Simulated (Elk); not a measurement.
One input, then a changed one: MgSe

First run: DFT, PBEsol, all-electron APW+lo, core hole, Dirac cores, scalar-relativistic bands (Elk 11.2.3 with local patches).

Command: `OMP_NUM_THREADS=1 elk` It took 4.3 s on 1 thread of Intel(R) Xeon(R) Platinum 8488C (Sapphire Rapids), on a shared host, peak memory 0.05 GiB.

```
tasks
  0

xctype
  22

rgkmax
  7.0

gmaxvr
  12.0

lmaxapw
  8

lmaxo
  6

lmaxi
  3

nrmtscf
  1.5

nempty
  5

epspot
  1e-06

epsengy
  1e-05

maxscl
  120

lradstp
  4

swidth
  0.001

sppath
  './'

avec
  0.00000000000 5.15044855267 5.15044855267
  5.15044855267 0.00000000000 5.15044855267
  5.15044855267 5.15044855267 0.00000000000

atoms
  2
  'Mg.in'
  1
  0.000000000000 0.000000000000 0.000000000000   0.000 0.000 0.000
  'Se_h1.in'
  1
  0.500000000000 0.500000000000 0.500000000000   0.000 0.000 0.000

ngridk
  7 7 7
```

Se_h1.in (head):

```
 'Se_h1'    : spsymb
  -34.0000    : spzn
  0.342997E-06    2.5500    37.1314    500    : rminsp, rmt, rmaxsp, nrmt
  12                                        : nstsp
   1   0   1   2.00000  T    : nsp, lsp, ksp, occsp, spcore
   2   0   1   2.00000  T
   2   1   1   2.00000  T
   2   1   2   4.00000  T
   3   0   1   2.00000  T
   3   1   1   2.00000  T
   3   1   2   4.00000  T
   3   2   2   4.00000  T
   3   2   3   5.00000  T
   4   0   1   2.00000  F
   4   1   1   2.00000  F
   4   1   2   3.00000  F
```

The cell is entry 9008673 of the Crystallography Open Database, unrelaxed; the entry departs somewhat from later or room-temperature determinations.

This run: hole of 1 electron in 3d5/2 of atom 2 (Se).

It converges in 15 loops, with a charge error of 0.0014 e.

The input is then changed:

```diff
# blocks are written on one line here
-rgkmax: 7.0
+rgkmax: 6
-nrmtscf: 1.5
+nrmtscf: 1
-swidth: 0.001
+swidth: 0.004
```

Q: Predict the outcome of the changed run.

A: It converges in 15 loops, with a total energy (smearing term included) +51.8 meV/atom against the first run's, with a charge error of 0.0013 e. More than one line changes, and not each need have an effect.
